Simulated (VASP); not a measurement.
# LiBr: supercell bands unfolded

LiBr, Fm-3m (no. 225), 16 atoms in the cell. PBE, bands of a supercell unfolded onto the primitive cell; PAW potentials Br, Li_sv (PBE set).

## Input

INCAR.step1:
```
PREC     = Accurate       # precision mode
ENCUT    = 450            # plane-wave cutoff, eV
EDIFF    = 1E-6           # SCF threshold, eV
ISMEAR   = 0              # smearing method
SIGMA    = 0.02           # smearing width, eV
LASPH    = True           # aspherical terms in the spheres
LREAL    = False          # projectors in reciprocal space
ALGO     = Normal         # electronic algorithm
NELM     = 120            # most SCF steps
LWAVE    = False          # write WAVECAR
LCHARG   = False          # write CHGCAR
NBANDS   = 12             # bands
KPAR     = 2            
GGA      = PE             # functional
```

INCAR.step2, as INCAR.step1 but for:
```
- ENCUT = 450
- LREAL = False
- LWAVE = False
- NBANDS = 12
- KPAR = 2
+ ENCUT = 500
+ LREAL = Auto
+ LWAVE = True
+ NBANDS = 54
+ NCORE = 4
```

INCAR.step3, as INCAR.step2 but for:
```
- NELM = 120
- LWAVE = True
- NCORE = 4
+ NELM = 3
+ ISTART = 1
+ LWAVE = False
+ LKPROJ = True
+ NPAR = 1
```

KPOINTS.step1:
```
k-points
0
Gamma
  6 6 6
```

KPOINTS.step2:
```
k-points
0
Gamma
  3 3 3
```

POSCAR.prim:
```
LiBr
1.0
    0.0000000000      2.7506500000      2.7506500000
    2.7506500000      0.0000000000      2.7506500000
    2.7506500000      2.7506500000      0.0000000000
Br Li
1 1
Direct
    0.5000000000      0.5000000000      0.5000000000
    0.0000000000      0.0000000000      0.0000000000
```

POSCAR.step1:
```
LiBr
1.0
    0.0000000000      2.7506500000      2.7506500000
    2.7506500000      0.0000000000      2.7506500000
    2.7506500000      2.7506500000      0.0000000000
Br Li
1 1
Direct
    0.5000000000      0.5000000000      0.5000000000
    0.0000000000      0.0000000000      0.0000000000
```

POSCAR.step2:
```
LiBr
1.0
    0.0000000000      5.5013000000      5.5013000000
    5.5013000000      0.0000000000      5.5013000000
    5.5013000000      5.5013000000      0.0000000000
Br Li
8 8
Direct
    0.2500000000      0.2500000000      0.2500000000
    0.2500000000      0.2500000000      0.7500000000
    0.2500000000      0.7500000000      0.2500000000
    0.2500000000      0.7500000000      0.7500000000
    0.7500000000      0.2500000000      0.2500000000
    0.7500000000      0.2500000000      0.7500000000
    0.7500000000      0.7500000000      0.2500000000
    0.7500000000      0.7500000000      0.7500000000
    0.0000000000      0.0000000000      0.0000000000
    0.0000000000      0.0000000000      0.5000000000
    0.0000000000      0.5000000000      0.0000000000
    0.0000000000      0.5000000000      0.5000000000
    0.5000000000      0.0000000000      0.0000000000
    0.5000000000      0.0000000000      0.5000000000
    0.5000000000      0.5000000000      0.0000000000
    0.5000000000      0.5000000000      0.5000000000
```

Commands (each step's output is kept before the next begins):
```
cat potpaw_PBE.64/Br/POTCAR potpaw_PBE.64/Li_sv/POTCAR > POTCAR
cp INCAR.step1 INCAR
cp KPOINTS.step1 KPOINTS
cp POSCAR.step1 POSCAR
mpirun -np 4 vasp_std > vasp.out
rm WAVECAR CHG
cp INCAR.step2 INCAR
cp KPOINTS.step2 KPOINTS
cp POSCAR.step2 POSCAR
mpirun -np 4 vasp_std > vasp.out
cp INCAR.step3 INCAR
mpirun -np 1 vasp_std > vasp.out
```

## Result

- Gap after unfolding (eV): 4.95
- Smallest direct gap after unfolding (eV): 4.95
- Mean change of the direct gaps against the primitive cell (eV): -0.009

Levels next to the gap by k point of the primitive cell, with the weight of each level there (of the pseudo-orbitals, which aren't normalised, so it needn't be 1 for a state of one k point):

| k point | Highest filled (eV) | Weight | Lowest empty (eV) | Weight | Gap there in the primitive cell (eV) |
|---|---|---|---|---|---|
| (0, 0, 0) | 0.31 | 1.10 | 5.26 | 1.41 | 4.97 |
| (0.167, 0, 0) | 0.24 | 1.10 | 6.04 | 1.32 | 5.81 |
| (-0.5, 0, 0) | 0.05 | 1.10 | 5.94 | 1.08 | 5.88 |
| (-0.333, 0, 0) | 0.11 | 1.10 | 6.18 | 1.12 |  |
| (0.167, 0.167, 0) | -0.01 | 1.10 | 6.58 | 1.35 | 6.61 |
| (-0.167, 0.167, 0) | 0.26 | 1.10 | 6.87 | 1.20 | 6.61 |
| (-0.333, 0.167, 0) | 0.03 | 1.10 | 6.92 | 1.07 | 6.89 |
| (0.167, -0.5, 0) | -0.20 | 1.09 | 6.89 | 1.09 |  |
| (-0.5, -0.5, 0) | -0.82 | 1.08 | 6.57 | 1.42 | 7.42 |
| (0.333, -0.333, 0) | -0.36 | 1.09 | 7.09 | 1.15 |  |
| (0.333, 0.167, 0) | -0.22 | 1.09 | 7.26 | 1.22 | 7.49 |
| (-0.333, -0.5, 0) | -0.63 | 1.09 | 6.94 | 1.30 |  |
| (-0.333, -0.333, 0) | -0.57 | 1.09 | 7.11 | 1.36 |  |
| (0.333, 0.167, -0.5) | -0.34 | 1.10 | 7.88 | 1.25 |  |
| (-0.333, 0.167, -0.5) | -0.82 | 1.11 | 7.47 | 1.35 |  |
| (-0.167, 0.167, -0.5) | -0.52 | 1.10 | 7.99 | 1.05 |  |

VASP 6.6.1 took 144 s on up to 4 cores (Intel Xeon Platinum 8259CL @ 2.50GHz (Skylake/Cascade Lake)), a shared host.
